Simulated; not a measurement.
Input for the program (plane-wave DFT, PAW):

```yaml
crystal:
  lattice:
    - [1.8482456552, 1.0670851266, 7.8892193256]
    - [-1.8482456552, 1.0670851266, 7.8892193256]
    - [0.0, -2.1341702531, 7.8892193256]
  atoms:
    - { symbol: Ga, position: [0.949077388, 0.949077388, 0.949077388] }
    - { symbol: Ga, position: [0.0505638636, 0.0505638636, 0.0505638636] }
    - { symbol: Se, position: [0.2333422015, 0.2333422015, 0.2333422015] }
    - { symbol: Se, position: [0.4330165469, 0.4330165469, 0.4330165469] }
basis:
  ecutwfc: 420
kpoints:
  mp_grid: { grid: [12, 12, 12] }
hamiltonian:
  xc: pbesol
scf:
  occupations: { method: gaussian, width: 0.02 }
output:
  forces: true
  stress: true
  eigenvalues: true
relax:
  adjacent_minimum: "off"
  f_tol: 0.01
  max_steps: 30
  cell: { stress_tol: 0.1, fix: [volume] }
```

Launched with
```bash
dft run input.yaml --threads 1 --pin off --max-ram 2560MiB --backend cpu --events-out ev --progress --plain --runs-dir out
```

Method: DFT PBEsol, scalar-relativistic, plane waves, PAW.

From the run's log, abridged:

```
Pseudopotentials: kind: paw
Pseudopotential: Ga, paw, valence charge 13, recommended cutoff 420 eV (normal)
Pseudopotential: Se, paw, valence charge 16, recommended cutoff 420 eV (normal)
Functional definition: PBEsol
Crystal: 4 atoms, lattice volume = 93.356 Å³
Basis set: ecut = 420 eV, 1839 PW (Γ), FFT grids on a1−a3, a2−a3, a3, exchange–correlation on 50×50×120 points (8 copies of the dense FFT grid, shifted against one another)
Bands: 35, of which v1, the nominal top of the filled ones, is band 29 counted from 1 (28 counted from 0)
Symmetry: 6 space group operations
Space group: R3m (ITA 160), of the structure as read, at distance tolerance 4.5e-5 Å
k-points: 189 of 1728 (time reversal used)
Initial density: superposition of atomic densities (neutral atoms: chi_scale 0, normalization atom), corrected by the library's trained network
Initial wavefunctions: pseudopotential atomic-orbital guess
Functional: x = pbesol(κ = 0.804, μ = 0.12345679), c = pbesol(β = 0.046)
SCF iter   1: F=—  HF=-18337.015210 eV  |F-HF|=—  |Δ(HF+E_count)|=         —  Δρ=3.26e-3  dr2=1.61e-2  ethr=1.77e-3  ⟨swp⟩=6.1  Hψ=26548  notcnv=0
SCF iter   2: F=—  HF=-18337.011345 eV  |F-HF|=—  |Δ(HF+E_count)|=   3.86e-3  Δρ=1.30e-3  dr2=1.72e-3  ethr=2.77e-5  ⟨swp⟩=3.0  Hψ=13262  notcnv=0  defer=216
SCF iter   3: F=—  HF=-18337.011290 eV  |F-HF|=—  |Δ(HF+E_count)|=   5.57e-5  Δρ=6.18e-4  dr2=3.99e-4  ethr=2.96e-6  ⟨swp⟩=1.9  Hψ=7408  notcnv=0  defer=216
SCF iter   4: F=—  HF=-18337.011360 eV  |F-HF|=—  |Δ(HF+E_count)|=   7.05e-5  Δρ=2.23e-4  dr2=4.87e-5  ethr=6.89e-7  ⟨swp⟩=2.0  Hψ=9990  notcnv=0  defer=216
SCF iter   5: F=—  HF=-18337.011343 eV  |F-HF|=—  |Δ(HF+E_count)|=   1.69e-5  Δρ=7.49e-5  dr2=5.76e-6  ethr=8.40e-8  ⟨swp⟩=2.0  Hψ=9990  notcnv=0  defer=216
SCF iter   6: F=—  HF=-18337.011348 eV  |F-HF|=—  |Δ(HF+E_count)|=   4.38e-6  Δρ=1.44e-5  dr2=2.54e-7  ethr=9.93e-9  ⟨swp⟩=2.0  Hψ=9725  notcnv=0  defer=216
SCF iter   7: F=-18337.011348 eV  HF=-18337.011348 eV  |F-HF|=6.47e-9  |Δ(HF+E_count)|=   1.68e-7  Δρ=5.27e-6  dr2=2.58e-8  ethr=1.72e-10  ⟨swp⟩=9.0  Hψ=30790  notcnv=0
SCF 1 converged in 7 iterations: F = -18337.011348 eV  dr2 = 2.58e-8
relax step   1: F+E_penalty+E_count = -18337.01134792 eV  Δ(F+E_penalty+E_count) = +0.000e0 eV  max|allowed force component| = 2.467e-1 eV/Å  Δτ_max = 0.0000 Å  P = +2.630 GPa  Ω = 93.356 Å³  fix = [volume]  reactions: volume +2.630 GPa (7 SCF iters, dr2 threshold 1.00e-7 eV, accepted)
Basis set: ecut = 420 eV, 1827 PW (Γ), FFT grids on a1−a3, a2−a3, a3, exchange–correlation on 50×50×120 points (8 copies of the dense FFT grid, shifted against one another)
Initial density: handed on by an earlier stage of this run
Initial wavefunctions: those handed on with the density
SCF iter   1: F=—  HF=-18337.026158 eV  |F-HF|=—  |Δ(HF+E_count)|=         —  Δρ=4.30e-3  dr2=1.06e-2  ethr=1.76e-5  ⟨swp⟩=2.0  Hψ=33490  notcnv=0
SCF iter   2: F=—  HF=-18337.022970 eV  |F-HF|=—  |Δ(HF+E_count)|=   3.19e-3  Δρ=2.01e-3  dr2=2.11e-3  ethr=1.76e-5  ⟨swp⟩=2.1  Hψ=9298  notcnv=0
SCF iter   3: F=—  HF=-18337.022515 eV  |F-HF|=—  |Δ(HF+E_count)|=   4.55e-4  Δρ=3.26e-4  dr2=1.15e-4  ethr=3.64e-6  ⟨swp⟩=2.0  Hψ=12475  notcnv=0
SCF iter   4: F=—  HF=-18337.022536 eV  |F-HF|=—  |Δ(HF+E_count)|=   2.07e-5  Δρ=1.67e-4  dr2=2.48e-5  ethr=1.99e-7  ⟨swp⟩=2.0  Hψ=12096  notcnv=0
SCF iter   5: F=—  HF=-18337.022539 eV  |F-HF|=—  |Δ(HF+E_count)|=   3.12e-6  Δρ=8.83e-5  dr2=8.08e-6  ethr=4.28e-8  ⟨swp⟩=2.6  Hψ=12893  notcnv=0
SCF iter   6: F=—  HF=-18337.022538 eV  |F-HF|=—  |Δ(HF+E_count)|=   8.20e-7  Δρ=2.14e-5  dr2=6.80e-7  ethr=1.39e-8  ⟨swp⟩=2.0  Hψ=10205  notcnv=0
SCF iter   7: F=-18337.022538 eV  HF=-18337.022538 eV  |F-HF|=1.44e-8  |Δ(HF+E_count)|=   3.50e-7  Δρ=8.04e-6  dr2=9.50e-8  ethr=6.90e-10  ⟨swp⟩=5.0  Hψ=27980  notcnv=0
SCF 2 converged in 7 iterations: F = -18337.022538 eV  dr2 = 9.50e-8
relax step   2: F+E_penalty+E_count = -18337.02253822 eV  Δ(F+E_penalty+E_count) = -1.119e-2 eV  max|allowed force component| = 3.405e-2 eV/Å  Δτ_max = 0.0509 Å  P = +1.394 GPa  Ω = 93.356 Å³  energy of the carried Pulay correction = -2.858e-18 eV  fix = [volume]  reactions: volume +1.394 GPa (7 SCF iters, dr2 threshold 4.00e-7 eV, accepted)
SCF iter   1: F=—  HF=-18337.022996 eV  |F-HF|=—  |Δ(HF+E_count)|=         —  Δρ=5.67e-4  dr2=1.46e-4  ethr=2.63e-7  ⟨swp⟩=3.2  Hψ=36241  notcnv=0
SCF iter   2: F=—  HF=-18337.022966 eV  |F-HF|=—  |Δ(HF+E_count)|=   2.93e-5  Δρ=2.85e-4  dr2=2.75e-5  ethr=2.52e-7  ⟨swp⟩=2.0  Hψ=7283  notcnv=0
SCF iter   3: F=—  HF=-18337.022961 eV  |F-HF|=—  |Δ(HF+E_count)|=   5.51e-6  Δρ=4.94e-5  dr2=2.41e-6  ethr=4.74e-8  ⟨swp⟩=2.0  Hψ=9939  notcnv=0
SCF iter   4: F=—  HF=-18337.022961 eV  |F-HF|=—  |Δ(HF+E_count)|=   2.32e-7  Δρ=1.28e-5  dr2=2.40e-7  ethr=4.16e-9  ⟨swp⟩=2.0  Hψ=12096  notcnv=0
SCF iter   5: F=-18337.022961 eV  HF=-18337.022961 eV  |F-HF|=3.65e-8  |Δ(HF+E_count)|=   8.40e-8  Δρ=6.44e-6  dr2=3.64e-8  ethr=2.16e-10  ⟨swp⟩=6.0  Hψ=29896  notcnv=0
SCF 3 converged in 5 iterations: F = -18337.022961 eV  dr2 = 3.64e-8
relax step   3: F+E_penalty+E_count = -18337.02296055 eV  Δ(F+E_penalty+E_count) = -4.223e-4 eV  max|allowed force component| = 6.199e-3 eV/Å  Δτ_max = 0.0042 Å  P = +1.394 GPa  Ω = 93.356 Å³  fix = [volume]  reactions: volume +1.394 GPa (5 SCF iters, dr2 threshold 1.25e-7 eV, accepted)
Initial wavefunctions: pseudopotential atomic-orbital guess (no wavefunctions were taken with the density)
SCF iter   1: F=—  HF=-18337.022445 eV  |F-HF|=—  |Δ(HF+E_count)|=         —  Δρ=2.43e-4  dr2=1.25e-6  ethr=1.33e-7  ⟨swp⟩=3.0  Hψ=42153  notcnv=0
SCF iter   2: F=—  HF=-18337.022842 eV  |F-HF|=—  |Δ(HF+E_count)|=   3.97e-4  Δρ=1.23e-4  dr2=3.07e-7  ethr=2.15e-9  ⟨swp⟩=2.1  Hψ=8773  notcnv=0
SCF iter   3: F=—  HF=-18337.022975 eV  |F-HF|=—  |Δ(HF+E_count)|=   1.33e-4  Δρ=9.20e-6  dr2=1.89e-8  ethr=5.29e-10  ⟨swp⟩=2.9  Hψ=11924  notcnv=0
SCF iter   4: F=—  HF=-18337.022976 eV  |F-HF|=—  |Δ(HF+E_count)|=   6.10e-7  Δρ=1.19e-6  dr2=1.02e-9  ethr=3.27e-11  ⟨swp⟩=2.0  Hψ=12096  notcnv=0
SCF iter   5: F=—  HF=-18337.022976 eV  |F-HF|=—  |Δ(HF+E_count)|=   6.54e-9  Δρ=4.30e-7  dr2=3.20e-10  ethr=1.00e-12  ⟨swp⟩=5.1  Hψ=26605  notcnv=0
SCF iter   6: F=-18337.022976 eV  HF=-18337.022976 eV  |F-HF|=1.31e-10  |Δ(HF+E_count)|=  1.46e-11  Δρ=2.30e-7  dr2=8.18e-11  ethr=1.00e-12  ⟨swp⟩=4.0  Hψ=23814  notcnv=0
SCF 4 converged in 6 iterations: F = -18337.022976 eV  dr2 = 8.18e-11
SCF converged after 6 iterations
Free energy (F): -18337.022976 eV
Harris-Foulkes:  -18337.022976 eV  (|F-HF|=1.31e-10)
Internal energy: -18337.022976 eV  (E = F + TS)
E sigma→0 (E₀):  -18337.022976 eV
Fermi energy:    8.425749 eV
--- Per-component energies (eV) ---
  E_band       = -906.568897
  E_kinetic    = 469.440545
  E_local      = -9155.506411  (includes V_loc(G=0)·N_el)
  E_nonlocal   = -333.990044
  E_hartree    = 4405.831790
  E_xc         = -344.187954
  E_vxc        = -312.959129  (∫ρ·V_xc dr)
  E_paw        = -7633.694690  (= ΣΔE_a)
  E_vpaw       = -385.216348  (= ΣTr[D̂ρ^β])
  E_aug_tail   = -0.001393  (compensation charges beyond the density's cutoff)
  E_ewald      = -5748.657677
  E_core_change = 3.742857  (= ΣΔE_core)
  E_smearing   =  0.000000  (= −TS)
--- Forces (eV/Å), atoms counted from 1 ---
  atom   1  Ga     0.00000000     0.00000000     0.00518710
  atom   2  Ga     0.00000000     0.00000000    -0.00618771
  atom   3  Se     0.00000000     0.00000000     0.00096909
  atom   4  Se     0.00000000     0.00000000     0.00003152
--- Stress (GPa, compression-positive) ---
        1.406845       0.000000       0.000000
        0.000000       1.406845       0.000000
        0.000000       0.000000       1.367057
  P = ⅓ Tr σ = 1.3936 GPa (13.936 kbar)
--- Band table (eV; the first three rows and the last of 189) ---
  k-point 0: bands = ["-39.9647", "-39.9647", "-39.9612", "-39.9612", "-39.9286", "-39.9286", "-39.9235", "-39.9235", "-39.9154", "-39.9097", "-7.3478", "-7.2096", "-7.2096", "-7.1426", "-7.1426", "-7.1414", "-7.1414", "-6.9962", "-6.9795", "-6.9795", "-6.6387", "-6.0879", "0.4975", "4.2478", "6.0653", "6.5419", "6.5419", "6.5745", "6.5745", "9.9383", "10.1657", "11.9165", "11.9165", "13.2108", "13.2108"]
  k-point 1: bands = ["-39.9647", "-39.9647", "-39.9611", "-39.9611", "-39.9286", "-39.9286", "-39.9235", "-39.9235", "-39.9154", "-39.9097", "-7.3493", "-7.2390", "-7.2086", "-7.1698", "-7.1433", "-7.1401", "-7.1387", "-7.0120", "-6.9801", "-6.9500", "-6.5393", "-6.0127", "0.5597", "4.1136", "5.6398", "6.1812", "6.4006", "6.4741", "6.5270", "10.2672", "10.6203", "11.5724", "12.0563", "12.9727", "13.4396"]
  k-point 2: bands = ["-39.9647", "-39.9645", "-39.9611", "-39.9609", "-39.9287", "-39.9286", "-39.9235", "-39.9235", "-39.9153", "-39.9096", "-7.3601", "-7.2855", "-7.2262", "-7.2068", "-7.1475", "-7.1335", "-7.1300", "-7.0219", "-6.9816", "-6.9162", "-6.2830", "-5.8031", "0.7202", "3.6212", "4.6133", "5.6848", "6.0872", "6.1911", "6.6061", "10.3783", "10.5549", "11.9566", "12.3600", "12.6419", "13.9930"]
  k-point 188: bands = ["-39.9647", "-39.9647", "-39.9612", "-39.9612", "-39.9286", "-39.9286", "-39.9235", "-39.9235", "-39.9154", "-39.9097", "-7.3461", "-7.2097", "-7.2097", "-7.1427", "-7.1427", "-7.1413", "-7.1413", "-7.0235", "-6.9795", "-6.9795", "-6.3832", "-6.3516", "1.0357", "2.8415", "6.4182", "6.4182", "6.7102", "6.7102", "7.9952", "8.8563", "10.0896", "11.8264", "11.8264", "13.3407", "13.3407"]
--- Relaxed structure (3 steps of the walk, 3 accepted, 1 SCFs on fresh bases) ---
  F+E_penalty+E_count = -18337.02297608 eV   max|allowed force component| = 6.188e-3 eV/Å   (the final SCF, on the basis selected at the relaxed cell)
  cell:  # Å, volume = 93.3564 Å³
    - [1.85987092, 1.07379697, 7.79090319]
    - [-1.85987092, 1.07379697, 7.79090319]
    - [0.0, -2.14759395, 7.79090319]
  atoms:
    - { symbol: Ga, position: [0.94807502, 0.94807502, 0.94807502] }
    - { symbol: Ga, position: [0.05154315, 0.05154315, 0.05154315] }
    - { symbol: Se, position: [0.23116707, 0.23116707, 0.23116707] }
    - { symbol: Se, position: [0.43521474, 0.43521474, 0.43521474] }
```

The relaxation met its thresholds.

The run took 110 s on 1 thread of Intel(R) Xeon(R) 6975P-C (Granite Rapids), with other jobs on the host, peak memory 0.75 GiB.

The cell holds layers, and where no dispersion correction was added their binding is poorly described.